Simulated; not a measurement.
**Energy ranking of Be2Ag structures**

The calculation used DFT PBE, scalar-relativistic, plane waves, PAW. All cells share a 420 eV cutoff and Γ-centred k meshes spaced at most 0.3 Å⁻¹ (0.19 for metals, 2π included).

These are static lattice energies at zero pressure. Larger cells and other orderings weren't all tried, so the list isn't exhaustive. The k mesh leaves about 4 meV/atom of noise in metals. No run is spin-polarised.

```json
{"#": "1", "started from": "database cell", "space group": "Fd-3m (No. 227)", "atoms": "6", "V (Å³/atom)": "11.0", "ΔE (meV/atom)": "0", "gap on mesh (eV)": "0.00"}
{"#": "2", "started from": "a random cell", "space group": "Cmcm (No. 63)", "atoms": "6", "V (Å³/atom)": "11.5", "ΔE (meV/atom)": "229", "gap on mesh (eV)": "0.00"}
{"#": "3", "started from": "sites of a reported Hg2Rh cell", "space group": "P4/mmm (No. 123)", "atoms": "3", "V (Å³/atom)": "14.3", "ΔE (meV/atom)": "532", "gap on mesh (eV)": "0.00"}
{"#": "4", "started from": "a random cell", "space group": "P6/mmm (No. 191)", "atoms": "3", "V (Å³/atom)": "13.5", "ΔE (meV/atom)": "539", "gap on mesh (eV)": "0.00"}
```

The lowest structure: Space group Fd-3m (No. 227), cubic, a = 6.408 Å. Around Be lie 6 Be at 2.27 Å and 6 Ag at 2.66 Å; Ag is coordinated by 12 Be at 2.66 Å and 4 Ag at 2.77 Å. Its energy against the elements is 0.02 eV/atom, so it is unstable even against them. Formation energies are uncorrected and refer to the lowest elemental structures computed at the same level.

```xyz
6
Lattice="0.0000 3.2041 3.2041 3.2041 0.0000 3.2041 3.2041 3.2041 0.0000" Properties=species:S:1:pos:R:3 pbc="T T T"
Be    4.0051    4.0051    4.0051
Be    4.0051    2.4031    2.4031
Be    2.4031    2.4031    4.0051
Be    2.4031    4.0051    2.4031
Ag    0.0000    0.0000    0.0000
Ag    1.6021    1.6021    1.6021
```

The second: Space group Cmcm (No. 63), orthorhombic, a = 6.737 Å, b = 3.891 Å, c = 5.265 Å. Be is coordinated by 3 Be at 2.25 Å, 6 Ag at 2.58–2.63 Å and 2 Be at 2.63 Å; Ag has 12 Be at 2.58–2.63 Å and 2 Ag at 2.63 Å.

Cost: 9 of the runs behind this took 4 to 72 s of wall time each (median 15 s), on one thread of various Arm Neoverse and Intel Xeon processors (where recorded). Launch command of the longest: `dft run input.yaml --threads 1 --pin off --max-ram 2560MiB --backend cpu --events-out ev --progress --plain --runs-dir out`. Some hosts were shared, and the program was a development build.
